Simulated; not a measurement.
The system is VBrO.

```
Br V O
1.0
     3.38000    0.00000    0.00000
     0.00000    3.77500    0.00000
     0.00000    0.00000    8.42500
Br V O
2 2 2
Direct
  0.50000 0.00000 0.67200
  0.00000 0.50000 0.32800
  0.00000 0.00000 0.89600
  0.50000 0.50000 0.10400
  0.50000 0.00000 0.03700
  0.00000 0.50000 0.96300
```

- Program: an electronic-structure code
- Task: single point
- Functional: PBE
- Potentials or basis: built-in PAW
- Cutoff: 420 eV (not typed: the program's choice for these potentials)
- k mesh: 8 × 7 × 3
- Occupations: fermi-dirac, width 0.05 eV
- Spin: collinear spin, ferromagnetic start
- Starting moments: [0.0, 0.0, 2.0, 2.0, 0.0, 0.0] μB

On this cell: pressure 2.0 GPa; largest force 0.334 eV/Å; net moment 4.00 μB per cell; site moments Br -0.02; V +1.52; O -0.02 μB; band gap on the k mesh none (metal or under the smearing width).

The same run follows on a disturbed copy (atoms moved at random, drawn with an rms of 0.05 Å):

```
Br V O
1.0
     3.38000    0.00000    0.00000
     0.00000    3.77500    0.00000
     0.00000    0.00000    8.42500
Br V O
2 2 2
Cartesian
  1.7109 -0.0196 5.6778
  0.0204 1.8912 2.7184
  -0.0208 0.0344 7.5675
  1.6934 1.8883 0.8573
  1.7027 -0.0192 0.2999
  -0.0709 1.8728 8.1192
```

Problem. What changes?

Solution. The energy (extrapolated to zero smearing) moves by +8.5 meV/atom; pressure 3.5 GPa; largest force 0.754 eV/Å; net moment 4.00 μB per cell; site moments Br -0.02; V +1.48, +1.50; O -0.02 μB; band gap on the k mesh none (metal or under the smearing width).

Forces on the atoms (eV/Å):
```
Br  -0.132  0.016  0.134
Br  -0.123  0.000  0.069
V    0.362 -0.305 -0.565
V   -0.338 -0.152  0.443
O   -0.364  0.140  0.272
O    0.594  0.302 -0.353
```

Stress tensor (GPa, compression positive):
```
 4.07 -0.03 -1.30
-0.03  3.41  0.09
-1.30  0.09  2.93
```

Caveats: semilocal functionals often make such compounds metallic where correlation or magnetic order opens a gap, which also shifts bond lengths; this functional lacks dispersion, which binds the layers, so the pressure and a relaxed spacing across them are unreliable (some runs).

Of two timed runs behind this (PBE single point; inputs of 6 atoms), the shorter needed 12 s of wall time and the longer 62 s, on 2 threads of Arm Neoverse V2. Launch command: `dft run input.yaml --threads 2 --pin off --max-ram 5120MiB --backend cpu --events-out ev --progress --plain --runs-dir out`. The hosts were shared, and the program was a development build.
